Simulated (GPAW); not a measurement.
The system is TaF3.

```
CELL_PARAMETERS angstrom
3.90120 0.00000 0.00000
0.00000 3.90120 0.00000
0.00000 0.00000 3.90120
ATOMIC_POSITIONS crystal
Ta 0.00000 0.00000 0.00000
F 0.00000 0.00000 0.50000
F 0.00000 0.50000 0.00000
F 0.50000 0.00000 0.00000
```

| Item | Value |
| --- | --- |
| Program | GPAW 26.7.0 |
| Task | relaxation of cell and atoms |
| Functional | PBE |
| Potentials or basis | GPAW PAW data sets (gpaw-data 1.2.1) |
| Cutoff | 800 eV |
| Basis | pw |
| k mesh | 5 × 5 × 5 |
| Occupations | fermi-dirac, width 0.05 eV |
| Spin | no spin polarisation |

At the start: pressure 24.7 GPa; volume 14.84 Å³/atom.

Q: Where does the relaxation end?

A: Over 5 steps the energy falls by 189.1 meV/atom and the volume is 17.34 Å³/atom (+16.8 %); space group Pm-3m (No. 221, to 0.05 Å).

Step by step:
```tsv
step	energy change (eV)	largest force (eV/Å)	pressure (GPa)	volume (Å³)
1	0.0000	0.0000	24.69	59.37
2	-0.2194	0.0000	19.66	60.85
3	-0.7324	0.0000	2.58	67.84
4	-0.7543	0.0000	0.39	69.11
5	-0.7563	0.0000	0.01	69.35
```

Final structure:
```cif
data_structure
_symmetry_space_group_name_H-M 'P 1'
_symmetry_Int_Tables_number 1
_cell_length_a 4.1084
_cell_length_b 4.1084
_cell_length_c 4.1084
_cell_angle_alpha 90.000
_cell_angle_beta 90.000
_cell_angle_gamma 90.000
_cell_volume 69.35
loop_
_atom_site_label
_atom_site_type_symbol
_atom_site_fract_x
_atom_site_fract_y
_atom_site_fract_z
_atom_site_occupancy
Ta1 Ta 0.00000 0.00000 0.00000 1
F1 F 0.00000 0.00000 0.50000 1
F2 F 0.00000 0.50000 0.00000 1
F3 F 0.50000 0.00000 0.00000 1
```

Caveat: the real-space grid changes only in steps as the cell moves; the volume moved by over 15 % at a fixed basis, so the end points are rough.

The PBE cell relaxation behind this (4 atoms in its input) needed 89 s (wall time) on one thread of Arm Neoverse V1. The host was shared with other jobs.
